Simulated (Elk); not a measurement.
Ti L2,3-edge absorption of TiPt

```yaml
crystal:
  lattice:
    - [3.17930, 0.00000, 0.00000]
    - [0.00000, 3.17930, 0.00000]
    - [0.00000, 0.00000, 3.17930]
  atoms:
    - { symbol: Ti, position: [0.50000, 0.50000, 0.50000] }
    - { symbol: Pt, position: [0.00000, 0.00000, 0.00000] }
```

Atom numbers follow the list: Ti1, Pt2.

Structure from Materials Project entry mp-11552 (possibly hypothetical), not relaxed further.

These are results of DFT, PBE, all-electron APW+lo, Dirac cores, scalar-relativistic bands with second-variational spin-orbit coupling (Elk 11.2.3 with local patches), not measurements.

Settings: a Γ-centred 9×9×9 k mesh, Fermi–Dirac smearing of 0.272 eV, R·Kmax = 8 on the mean sphere radius, lmax = 10, no spin polarisation; no run of a second program bears this one out, and levels, gaps and moments can depend on Elk's basis and start; Elk's second-variational spin–orbit coupling lacks p1/2 local orbitals, so p splittings of heavy atoms come out low, by 10 to 20 %.

The Ti 2p shell is put among the bands by a local orbital, and Im ε is summed over dipole transitions between independent particles: no core hole and no many-body shifts, Lorentzian width 0.27 eV, then smoothed by a Gaussian of σ = 0.45 eV. The mean is that of the xx, yy and zz components. Energies count from the threshold (the core level to the lowest empty state), 437 eV on the Kohn–Sham scale; measured edges lie higher. Transitions from the deeper spin–orbit partner start 5.7 eV higher, and overlap the range shown. Heights depend on the basis, and the smearing of the occupations adds weight just under the threshold. Peak positions grow less certain, by 1 to 2 eV, past some 12 eV over an onset, and fine ripples come from the finite k mesh.

Intensity scaled to 100 at the maximum of the mean:

```tsv
E − threshold (eV)	mean
-1.5	6
-0.9	12
-0.4	30
0.2	62
0.7	89
1.3	96
1.8	100
2.4	89
2.9	61
3.5	42
4.0	32
4.6	28
5.1	27
5.7	38
6.2	54
6.8	64
7.3	66
7.9	62
8.4	48
9.0	36
9.5	28
10.1	24
10.6	22
11.2	20
11.7	20
12.3	20
12.8	20
13.4	19
13.9	20
14.5	21
15.0	20
15.6	18
16.1	16
16.7	15
17.2	13
17.8	12
```

(1) List the distinct peaks of the mean spectrum (prominence of 5 units or more within this range), on the full energy grid.

Answers

(1) 1.8 eV (100), 7.3 eV (66).

Timing: the Elk run behind this (2 atoms in its input) took 3.8 min of wall time on one thread (processor not recorded).
